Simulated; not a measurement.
# TaO2 (P4_2/mnm): further runs

The runs below take TaO2 through band structure, with PBEsol, PBEsol+U.

Program: an electronic-structure code. These are calculated values, not measurements. Logs are shortened: lines on timing, memory, paths and dates and some standing lists are left out, and cuts for length are marked.

## Step 1: The structure

The structure is tetragonal, space group P4_2/mnm (No. 136). The conventional cell has a = 5.007 Å, b = 5.007 Å, c = 2.876 Å, α = 90.00°, β = 90.00°, γ = 90.00°. Ta (site symmetry mmm) is surrounded by 6 O at 2.02 to 2.09 Å. O (site symmetry m2m) is surrounded by 3 Ta at 2.02 to 2.09 Å.

The cell comes from a database or a generator and needn't be the stable form of this composition.

## Step 2: Band structure, PBEsol

The input, input.yaml:

```yaml
crystal:
  lattice:
    - [5.007146, 0.0, 0.0]
    - [0.0, 5.007146, 0.0]
    - [0.0, 0.0, 2.876101]
  atoms:
    - { symbol: Ta, position: [0.5, 0.5, 0.0] }
    - { symbol: Ta, position: [0.0, 0.0, 0.5] }
    - { symbol: O, position: [0.785276, 0.785276, 0.0] }
    - { symbol: O, position: [0.214724, 0.214724, 0.0] }
    - { symbol: O, position: [0.285276, 0.714724, 0.5] }
    - { symbol: O, position: [0.714724, 0.285276, 0.5] }
hamiltonian:
  xc: pbesol
  pseudopotentials: { kind: paw }
kpoints:
  mp_grid: { grid: [6, 6, 9] }
  band_path:
    path:
      - [[0.0, 0.0, 0.0], [0.0, 0.5, 0.0], [0.5, 0.5, 0.0], [0.0, 0.0, 0.0], [0.0, 0.0, 0.5], [0.0, 0.5, 0.5], [0.5, 0.5, 0.5], [0.0, 0.0, 0.5]]
      - [[0.0, 0.5, 0.0], [0.0, 0.5, 0.5]]
      - [[0.5, 0.5, 0.0], [0.5, 0.5, 0.5]]
    npoints: 14
scf:
  occupations: { method: fermi_dirac, width: 0.05 }
  n_extra_bands: 15
output:
  forces: true
  stress: true
  eigenvalues: true
  fatbands: true
```

Potentials or basis: built-in PAW.

Run with:

```console
> dft run input.yaml --threads 2 --pin off --max-ram 5632MiB --backend cpu --events-out ev --progress --plain --runs-dir out
```

Standard output:

```text
Warning: RAYON_NUM_THREADS=2 ignored (pool sized by the plan → 2); use --threads N
scf.n_extra_bands = 15 over 25 filled bands (N_el = 50.0): the run solves 40 bands
Engine: dft, aarch64-unknown-linux-gnu
Pseudopotentials: kind: paw
Pseudopotential: Ta, paw, valence charge 13, recommended cutoff 420 eV (normal), Ta.paw
Pseudopotential: O, paw, valence charge 6, recommended cutoff 420 eV (normal), O.paw
Functional definition: PBEsol
  exchange = pbesol_x
  correlation = pbesol_c
Crystal: 6 atoms, lattice volume = 72.108 Å³
Basis set: ecut = 420 eV, 1413 PW (Γ), exchange–correlation on 72×72×40 points (8 copies of the dense FFT grid, shifted against one another)
Bands: 40, of which v1, the nominal top of the filled ones, is band 25 counted from 1 (24 counted from 0)
Symmetry: 16 space group operations
Space group: P42/mnm (ITA 136), of the structure as read, at distance tolerance 4.2e-5 Å
k-points: 50 of 324
Non-local potential: Ta, projectors of the file, l = 0: 3, l = 1: 2, l = 2: 2, l = 3: 1
Non-local potential: O, projectors of the file, l = 0: 2, l = 1: 2, l = 2: 1
PAW form: soft (Blöchl's): semilocal exchange-correlation on the pseudo side does not see the compensation charge
PAW frozen core: Ta, regenerated for the run's functional, and the local potential with it (the file was generated under x = pbe(κ = 0.804, μ = 0.2195149727645171), c = pbe(β = 0.06672455060314922))
PAW frozen core: O, regenerated for the run's functional, and the local potential with it (the file was generated under x = pbe(κ = 0.804, μ = 0.2195149727645171), c = pbe(β = 0.06672455060314922))
PAW one-centre angular grid: Ta, 590 points (default); XC on 64 Gauss nodes
PAW one-centre angular grid: O, 110 points (default); XC on 64 Gauss nodes
Initial density: superposition of atomic densities (neutral atoms: chi_scale 0, normalization atom), corrected by the library's trained network
Initial wavefunctions: pseudopotential atomic-orbital guess
Functional: x = pbesol(κ = 0.804, μ = 0.12345679012345678), c = pbesol(β = 0.046)
SCF iter   1: F=—  HF=-21862.018454 eV  |F-HF|=—  |Δ(HF+E_count)|=         —  Δρ=1.80e-2  dr2=1.78e-1  ethr=1.77e-3  ⟨swp⟩=5.9  Hψ=8487  notcnv=0  defer=190
preconditioner: auto → LDOS  [metal: Δε(μ)=0.050 eV  Ē_g=14.774 eV  σ=0.050 eV  W_gap=0.23  n_scr=22 (ndim 8)  ℏωp=25.5 eV  f_vac=0.040  D(μ)=2.60/eV (n_scr^D=22)  β→1.0]
SCF iter   2: F=—  HF=-21862.012304 eV  |F-HF|=—  |Δ(HF+E_count)|=   6.15e-3  Δρ=1.69e-2  dr2=1.38e-1  ethr=3.56e-4  ⟨swp⟩=2.0  Hψ=3629  notcnv=0  defer=370
SCF iter   3: F=—  HF=-21861.976580 eV  |F-HF|=—  |Δ(HF+E_count)|=   3.57e-2  Δρ=9.04e-4  dr2=3.61e-4  ethr=2.77e-4  ⟨swp⟩=2.0  Hψ=2752  notcnv=0  defer=370
SCF iter   4: F=—  HF=-21861.976679 eV  |F-HF|=—  |Δ(HF+E_count)|=   9.89e-5  Δρ=1.90e-4  dr2=1.55e-5  ethr=7.22e-7  ⟨swp⟩=2.0  Hψ=2470  notcnv=0  defer=370
SCF iter   5: F=—  HF=-21861.976639 eV  |F-HF|=—  |Δ(HF+E_count)|=   3.96e-5  Δρ=6.93e-5  dr2=1.04e-6  ethr=3.10e-8  ⟨swp⟩=2.2  Hψ=2473  notcnv=0  defer=370
SCF iter   6: F=-21861.976640 eV  HF=-21861.976641 eV  |F-HF|=1.55e-8  |Δ(HF+E_count)|=   1.03e-6  Δρ=1.20e-5  dr2=5.52e-8  ethr=2.00e-10  ⟨swp⟩=10.2  Hψ=9702  notcnv=0
SCF 1 converged in 6 iterations: F = -21861.976640 eV  dr2 = 5.52e-8
NSCF: frozen V_eff on 129 k-points
SCF converged after 6 iterations
Free energy (F): -21861.976640 eV
Harris-Foulkes:  -21861.976641 eV  (|F-HF|=1.55e-8)
Internal energy: -21861.953562 eV  (E = F + TS)
E sigma→0 (E₀):  -21861.965101 eV
Entropy (-TS):   -0.023079 eV (-3.846 meV/atom)
Fermi energy:    13.173601 eV
--- Per-component energies (eV) ---
  E_band       = -360.164832
  E_kinetic    = 1426.220132
  E_local      = -2875.518241  (includes V_loc(G=0)·N_el)
  E_nonlocal   = 226.249627
  E_hartree    = 1006.841110
  E_xc         = -722.467676
  E_vxc        = -777.775830  (∫ρ·V_xc dr)
  E_paw        = -17154.464753  (= ΣΔE_a)
  E_vpaw       = -373.030747  (= ΣTr[D̂ρ^β])
  E_aug_tail   = 0.010333  (compensation charges beyond the density's cutoff)
  E_ewald      = -3769.392539
  E_core_change = 0.568445  (= ΣΔE_core)
  E_smearing   = -0.023079  (= −TS)
  E_closure    = 0.000000  (closes the sum)
  Σ components = -21861.976640   (vs F -21861.976640, Δ=0.00e0)
--- Forces (eV/Å), atoms counted from 1 ---
  atom   1  Ta     0.00000000     0.00000000     0.00000000
  atom   2  Ta     0.00000000    -0.00000000     0.00000000
  atom   3  O      0.23743516     0.23743516     0.00000000
  atom   4  O     -0.23743516    -0.23743516     0.00000000
  atom   5  O      0.23743516    -0.23743516     0.00000000
  atom   6  O     -0.23743516     0.23743516     0.00000000
  max |Σ_I F_I| component: 1.67e-16 eV/Å
--- Stress (GPa, compression-positive) ---
       -8.577920       0.000000       0.000000
        0.000000      -8.577920       0.000000
        0.000000       0.000000      -8.111311
  P = ⅓ Tr σ = -8.4224 GPa (-84.224 kbar)
--- Band table (eV; the first three rows and the last of 50) ---
  k-point 0: bands = ["-56.5072", "-56.5026", "-23.2715", "-23.2715", "-22.9968", "-22.9968", "-22.6556", "-22.6288", "-7.8722", "-6.9843", "-6.0372", "-6.0372", "3.7864", "4.3726", "5.0844", "7.1453", "7.1453", "7.5487", "7.5487", "8.7767", "9.2272", "9.2272", "9.4946", "10.0085", "11.3407", "11.7124", "13.5404", "14.8207", "14.8207", "15.8655", "17.0372", "17.2026", "19.1093", "19.1093", "20.4733", "20.4733", "21.1835", "23.7816", "24.0075", "24.1030"]
  k-point 1: bands = ["-56.5012", "-56.4969", "-23.2578", "-23.2578", "-22.9799", "-22.9799", "-22.7643", "-22.7402", "-7.7298", "-6.8892", "-6.0994", "-6.0994", "4.0645", "4.5746", "5.2395", "6.5859", "6.5859", "8.0440", "8.0440", "8.2017", "8.8976", "9.0527", "9.0527", "9.9585", "11.8379", "12.1586", "13.5133", "14.5715", "14.5715", "16.4341", "17.0374", "17.3450", "19.0133", "19.0133", "21.1450", "21.3245", "21.3245", "23.8607", "24.0054", "24.2339"]
  k-point 2: bands = ["-56.4861", "-56.4825", "-23.2238", "-23.2238", "-23.0310", "-23.0133", "-22.9358", "-22.9358", "-7.3603", "-6.6601", "-6.2609", "-6.2609", "4.7679", "5.0531", "5.6932", "6.0647", "6.0647", "7.1015", "7.7495", "8.3057", "8.3057", "8.6200", "8.6200", "9.7231", "13.0037", "13.3323", "13.5270", "14.2978", "14.2978", "16.5668", "17.6799", "17.9791", "18.9798", "18.9798", "21.0023", "23.1028", "23.1028", "23.9011", "24.0856", "24.5551"]
  k-point 49: bands = ["-56.4564", "-56.4564", "-23.4993", "-23.4993", "-23.1633", "-23.1633", "-22.8487", "-22.8487", "-6.6262", "-6.6262", "-6.3817", "-6.3817", "5.4219", "5.4219", "5.5379", "5.5379", "6.3979", "6.3979", "6.7015", "6.7015", "8.5421", "8.5421", "9.3107", "9.3107", "13.7558", "13.7558", "14.2677", "14.2677", "16.8752", "16.8752", "19.0177", "19.0177", "19.5142", "19.5142", "21.3063", "21.3063", "21.4486", "21.4486", "24.4121", "24.4121"]
```

Run time: 11 s. Hardware: 2 threads of Arm Neoverse V1, shared host; peak memory 0.42 GiB.

Results:

```
Free energy            : -21861.9766 eV
Pressure               : -8.4 GPa
Largest force          : 0.336 eV/Å
Band gap on the k mesh : none (metal or under the smearing width)
```

Forces in eV/Å, atoms in the order of the input:
```
Ta   0.000  0.000  0.000
Ta   0.000  0.000  0.000
O    0.237  0.237  0.000
O   -0.237 -0.237  0.000
O    0.237 -0.237  0.000
O   -0.237  0.237  0.000
```

Levels at the corners of the path, in eV from the Fermi level:
| point | band 24 | band 25 | band 26 | band 27 | band 28 | band 29 |
| --- | --- | --- | --- | --- | --- | --- |
| Γ | -3.17 | -1.83 | -1.46 | 0.37 | 1.65 | 1.65 |
| X | -3.88 | -0.89 | -0.89 | 2.15 | 2.15 | 2.43 |
| M | -4.01 | -1.68 | -1.68 | 1.70 | 1.70 | 2.55 |
| Γ | -3.17 | -1.83 | -1.46 | 0.37 | 1.65 | 1.65 |
| Z | -4.41 | 1.04 | 1.04 | 1.51 | 1.51 | 4.07 |
| R | -4.22 | -0.59 | -0.59 | 2.07 | 2.07 | 4.08 |
| A | -3.85 | 0.57 | 0.57 | 1.04 | 1.04 | 4.08 |
| Z | -4.41 | 1.04 | 1.04 | 1.51 | 1.51 | 4.07 |
| X | -3.88 | -0.89 | -0.89 | 2.15 | 2.15 | 2.43 |
| R | -4.22 | -0.59 | -0.59 | 2.07 | 2.07 | 4.08 |
| M | -4.01 | -1.68 | -1.68 | 1.70 | 1.70 | 2.55 |
| A | -3.85 | 0.57 | 0.57 | 1.04 | 1.04 | 4.08 |

Caveat: the pressure holds a Pulay correction of +0.7 GPa for the finite cutoff; spin-orbit coupling is left out, which moves the levels of the heavy elements; the PAW data sets come from PBE, with cores solved anew for the run's functional, which leaves a small shift of forces and pressure.

## Step 3: Band structure, PBEsol+U

input.yaml: that of step 2 with these lines changed.

```diff
@@ -15,2 +15,3 @@
   pseudopotentials: { kind: paw }
+  hubbard: { sites: [{ species: Ta, l: d, u_eff: 1.0 }] }
 kpoints:
@@ -30,2 +31,2 @@
   eigenvalues: true
-  fatbands: true
+  fatbands: false
```

Potentials or basis: built-in PAW.

Run with:

```console
> dft run input.yaml --threads 2 --pin off --max-ram 5632MiB --backend cpu --events-out ev --progress --plain --runs-dir out
```

It took 11 s on 2 threads of Arm Neoverse V1, shared host; peak memory 0.55 GiB.

Results (log left out):

| Item | Value |
| --- | --- |
| Free energy | -21859.8596 eV |
| Pressure | -7.6 GPa |
| Largest force | 0.241 eV/Å |
| Band gap on the k mesh | none (metal or under the smearing width) |

Forces on the atoms (eV/Å):
```
Ta   0.000  0.000  0.000
Ta   0.000  0.000  0.000
O    0.170  0.170  0.000
O   -0.170 -0.170  0.000
O    0.170 -0.170  0.000
O   -0.170  0.170  0.000
```

Stress tensor (GPa, compression positive):
```
-7.77  0.00  0.00
 0.00 -7.77  0.00
 0.00  0.00 -7.28
```

Levels at the corners of the path, in eV from the Fermi level:
```
point  band 23  band 24  band 25  band 26  band 27  band 28  band 29  band 30
    Γ    -3.73    -3.21    -1.93    -1.56     0.45     1.72     1.72     2.60
    X    -3.93    -3.93    -0.99    -0.99     2.16     2.16     2.49     2.49
    M    -4.07    -4.07    -1.77    -1.77     1.78     1.78     2.59     2.59
    Γ    -3.73    -3.21    -1.93    -1.56     0.45     1.72     1.72     2.60
    Z    -4.47    -4.47     1.07     1.07     1.56     1.56     3.97     3.97
    R    -4.28    -4.28    -0.52    -0.52     2.11     2.11     3.98     3.98
    A    -3.90    -3.90     0.59     0.59     1.11     1.11     3.97     3.97
    Z    -4.47    -4.47     1.07     1.07     1.56     1.56     3.97     3.97
    X    -3.93    -3.93    -0.99    -0.99     2.16     2.16     2.49     2.49
    R    -4.28    -4.28    -0.52    -0.52     2.11     2.11     3.98     3.98
    M    -4.07    -4.07    -1.77    -1.77     1.78     1.78     2.59     2.59
    A    -3.90    -3.90     0.59     0.59     1.11     1.11     3.97     3.97
```

Eigenvalues of the final occupation matrices:
```
  site  spin  trace               eigenvalues
site 1     1   1.59  0.25 0.26 0.29 0.32 0.47
site 2     1   1.59  0.25 0.26 0.29 0.32 0.47
```

Caveat: the pressure holds a Pulay correction of +0.7 GPa for the finite cutoff; spin-orbit coupling is left out, which moves the levels of the heavy elements; U without spin polarisation on a metal has little footing; the PAW data sets come from PBE, with cores solved anew for the run's functional, which leaves a small shift of forces and pressure.

## Step 4: Band structure, PBEsol+U

input.yaml: that of step 3 with these lines changed.

```diff
@@ -15,3 +15,3 @@
   pseudopotentials: { kind: paw }
-  hubbard: { sites: [{ species: Ta, l: d, u_eff: 1.0 }] }
+  hubbard: { sites: [{ species: Ta, l: d, u_eff: 2.0 }] }
 kpoints:
```

Run with:

```console
> dft run input.yaml --threads 2 --pin off --max-ram 5632MiB --backend cpu --events-out ev --progress --plain --runs-dir out
```

Wall time 11 s (2 threads of Arm Neoverse V1, shared host); peak memory 0.55 GiB.

It converged, with:

* Free energy: -21857.7830 eV
* Pressure: -6.6 GPa
* Largest force: 0.098 eV/Å
* Band gap on the k mesh: none (metal or under the smearing width)

Forces in eV/Å, atoms in the order of the input:
```
Ta   0.000  0.000  0.000
Ta   0.000  0.000  0.000
O    0.069  0.069  0.000
O   -0.069 -0.069  0.000
O    0.069 -0.069  0.000
O   -0.069  0.069  0.000
```

Stress tensor (GPa, compression positive):
```
-6.71  0.00  0.00
 0.00 -6.71  0.00
 0.00  0.00 -6.28
```

Levels at the corners of the path, in eV from the Fermi level:
| point | band 24 | band 25 | band 26 | band 27 | band 28 | band 29 |
| --- | --- | --- | --- | --- | --- | --- |
| Γ | -3.24 | -2.06 | -1.68 | 0.58 | 1.84 | 1.84 |
| X | -3.97 | -1.11 | -1.11 | 2.21 | 2.21 | 2.60 |
| M | -4.11 | -1.90 | -1.90 | 1.90 | 1.90 | 2.67 |
| Γ | -3.24 | -2.06 | -1.68 | 0.58 | 1.84 | 1.84 |
| Z | -4.50 | 1.14 | 1.14 | 1.66 | 1.66 | 3.82 |
| R | -4.32 | -0.40 | -0.40 | 2.19 | 2.19 | 3.86 |
| A | -3.94 | 0.65 | 0.65 | 1.22 | 1.22 | 3.82 |
| Z | -4.50 | 1.14 | 1.14 | 1.66 | 1.66 | 3.82 |
| X | -3.97 | -1.11 | -1.11 | 2.21 | 2.21 | 2.60 |
| R | -4.32 | -0.40 | -0.40 | 2.19 | 2.19 | 3.86 |
| M | -4.11 | -1.90 | -1.90 | 1.90 | 1.90 | 2.67 |
| A | -3.94 | 0.65 | 0.65 | 1.22 | 1.22 | 3.82 |

Eigenvalues of the final occupation matrices:
| site | spin | trace | eigenvalues |
| --- | --- | --- | --- |
| site 1 | 1 | 1.57 | 0.22 0.23 0.29 0.32 0.50 |
| site 2 | 1 | 1.57 | 0.22 0.23 0.29 0.32 0.50 |

Caveat: the pressure holds a Pulay correction of +0.7 GPa for the finite cutoff; spin-orbit coupling is left out, which moves the levels of the heavy elements; U without spin polarisation on a metal has little footing; the PAW data sets come from PBE, with cores solved anew for the run's functional, which leaves a small shift of forces and pressure.

## Step 5: Band structure, PBEsol+U

input.yaml: that of step 4 with these lines changed.

```diff
@@ -15,3 +15,3 @@
   pseudopotentials: { kind: paw }
-  hubbard: { sites: [{ species: Ta, l: d, u_eff: 2.0 }] }
+  hubbard: { sites: [{ species: Ta, l: d, u_eff: 3.0 }] }
 kpoints:
```

Potentials or basis: built-in PAW.

Run with:

```console
> dft run input.yaml --threads 2 --pin off --max-ram 5632MiB --backend cpu --events-out ev --progress --plain --runs-dir out
```

Standard output:

```text
Warning: RAYON_NUM_THREADS=2 ignored (pool sized by the plan → 2); use --threads N
Ta: projections on atomic orbitals take those of the free atom [Kr 4d10 4f14] 5s2 5p6 5d3 6s2, of charge +0.00 (hamiltonian.pseudopotentials.projection_atoms); the dataset's partial waves leave at most 6.0e-5 of an orbital's norm unspanned inside its sphere
O: projections on atomic orbitals take those of the free atom [He] 2s2 2p4, of charge +0.00 (hamiltonian.pseudopotentials.projection_atoms); the dataset's partial waves leave at most 1.9e-8 of an orbital's norm unspanned inside its sphere
scf.n_extra_bands = 15 over 25 filled bands (N_el = 50.0): the run solves 40 bands
[... 76 lines left out ...]
  k-point 1: bands = ["-56.7475", "-56.7431", "-23.5848", "-23.5848", "-23.1515", "-23.1515", "-22.9032", "-22.8799", "-7.5611", "-6.5866", "-5.8991", "-5.8991", "4.1397", "4.8028", "5.6686", "6.8689", "6.8689", "8.2291", "8.2291", "8.3574", "9.0739", "9.2700", "9.2700", "10.1810", "11.7727", "12.0765", "14.2451", "15.2434", "15.2434", "16.5057", "17.4646", "17.5818", "19.4595", "19.4595", "21.3596", "21.3596", "21.4264", "23.9796", "24.0882", "24.2146"]
  k-point 2: bands = ["-56.7325", "-56.7291", "-23.5546", "-23.5546", "-23.1647", "-23.1482", "-23.1041", "-23.1041", "-7.1876", "-6.3744", "-6.0182", "-6.0182", "4.8624", "5.2903", "6.1029", "6.3574", "6.3574", "7.2363", "7.8958", "8.4964", "8.4964", "8.8703", "8.8703", "9.9368", "12.9529", "13.2419", "14.2634", "14.9172", "14.9172", "17.0375", "17.7613", "18.1940", "19.4057", "19.4057", "21.2696", "23.1295", "23.1295", "23.9762", "24.1783", "24.5409"]
  k-point 49: bands = ["-56.7032", "-56.7032", "-23.6250", "-23.6250", "-23.5022", "-23.5022", "-23.0146", "-23.0146", "-6.3175", "-6.3175", "-6.1547", "-6.1547", "5.5250", "5.5250", "5.8914", "5.8914", "6.6076", "6.6076", "6.9252", "6.9252", "8.8179", "8.8179", "9.5201", "9.5201", "14.2645", "14.2645", "14.9322", "14.9322", "16.7471", "16.7471", "19.4322", "19.4322", "19.7470", "19.7470", "21.3413", "21.3413", "21.4749", "21.4749", "24.5375", "24.5375"]
Occupation matrices written to <dir>
```

bands.tsv:

```text
[... 150 lines left out ...]
7.561233	-70.190470	-70.190470	-37.138168	-37.138168	-36.988095	-36.988095	-36.498434	-36.498434	-19.820588	-19.820588	-19.612242	-19.612242	-7.995733	-7.995733	-7.568949	-7.568949	-6.873268	-6.873268	-6.661024	-6.661024	-4.636036	-4.636036	-3.951019	-3.951019	0.760343	0.760343	1.393069	1.393069	3.622453	3.622453	5.975234	5.975234	6.282766	6.282766	7.816113	7.816113	7.848900	7.848900	10.995863	10.995863
```

occupation_matrices:

```text
# The occupation matrices of the corrected shells as a run of the program 0.0.0 ended. An entry of
# hamiltonian.hubbard.sites starts from them by `starting_ns: <path of this file>`, where that key's refused
# combinations let it.
# Free energy -21855.763828 eV.
# projection_atom_Ta: [Kr 4d10 4f14] 5s2 5p6 5d3 6s2
# projection_atom_O: [He] 2s2 2p4
[... 25 lines left out ...]
      - [-1.2034644114589099e-17, 0.0, 0.0, 0.19970689896389626, -1.6059744679941534e-18]
      - [0.08880077669775285, 0.0, 0.0, -1.6059744679941534e-18, 0.3597880255515168]
  site1_d:
    matrix:
      - [0.4988178633803806, 0.0, 0.0, -1.214306433183765e-17, -0.08880077669775285]
      - [0.0, 0.2449136049965766, 0.039899828340052276, 0.0, 0.0]
      - [0.0, 0.039899828340052276, 0.2449136049965766, 0.0, 0.0]
      - [-1.214306433183765e-17, 0.0, 0.0, 0.1997068989638963, 1.599198204416119e-18]
      - [-0.08880077669775285, 0.0, 0.0, 1.599198204416119e-18, 0.3597880255515168]
```

Run time: 11 s. Hardware: 2 threads of Arm Neoverse V1, shared host; peak memory 0.55 GiB.

What came out:

```
Free energy            : -21855.7638 eV
Pressure               : -5.2 GPa
Largest force          : 0.073 eV/Å
Band gap on the k mesh : none (metal or under the smearing width)
```

Forces on the atoms (eV/Å):
```
Ta   0.000  0.000  0.000
Ta   0.000  0.000  0.000
O   -0.051 -0.051  0.000
O    0.051  0.051  0.000
O   -0.051  0.051  0.000
O    0.051 -0.051  0.000
```

Levels at the corners of the path, in eV from the Fermi level:
```
point  band 22  band 23  band 24  band 25  band 26  band 27  band 28  band 29  band 30  band 31
    Γ    -4.07    -3.79    -3.25    -2.24    -1.87     0.78     2.02     2.02     2.44     3.79
    X    -4.46    -3.99    -3.99    -1.29    -1.29     2.29     2.29     2.77     2.77     4.51
    M    -4.86    -4.13    -4.13    -2.08    -2.08     2.08     2.08     2.80     2.80     4.20
    Γ    -4.07    -3.79    -3.25    -2.24    -1.87     0.78     2.02     2.02     2.44     3.79
    Z    -5.37    -4.52    -4.52     1.26     1.26     1.82     1.82     3.63     3.63     5.08
    R    -5.18    -4.34    -4.34    -0.23    -0.23     2.31     2.31     3.68     3.68     4.58
    A    -4.64    -3.95    -3.95     0.76     0.76     1.39     1.39     3.62     3.62     5.98
    Z    -5.37    -4.52    -4.52     1.26     1.26     1.82     1.82     3.63     3.63     5.08
    X    -4.46    -3.99    -3.99    -1.29    -1.29     2.29     2.29     2.77     2.77     4.51
    R    -5.18    -4.34    -4.34    -0.23    -0.23     2.31     2.31     3.68     3.68     4.58
    M    -4.86    -4.13    -4.13    -2.08    -2.08     2.08     2.08     2.80     2.80     4.20
    A    -4.64    -3.95    -3.95     0.76     0.76     1.39     1.39     3.62     3.62     5.98
```

Eigenvalues of the final occupation matrices:
```csv
site,spin,trace,eigenvalues
site 1,1,1.55,0.20 0.21 0.28 0.32 0.54
site 2,1,1.55,0.20 0.21 0.28 0.32 0.54
```

Caveat: the pressure holds a Pulay correction of +0.7 GPa for the finite cutoff; spin-orbit coupling is left out, which moves the levels of the heavy elements; U without spin polarisation on a metal has little footing; the PAW data sets come from PBE, with cores solved anew for the run's functional, which leaves a small shift of forces and pressure.

[end of part 1 of 2]
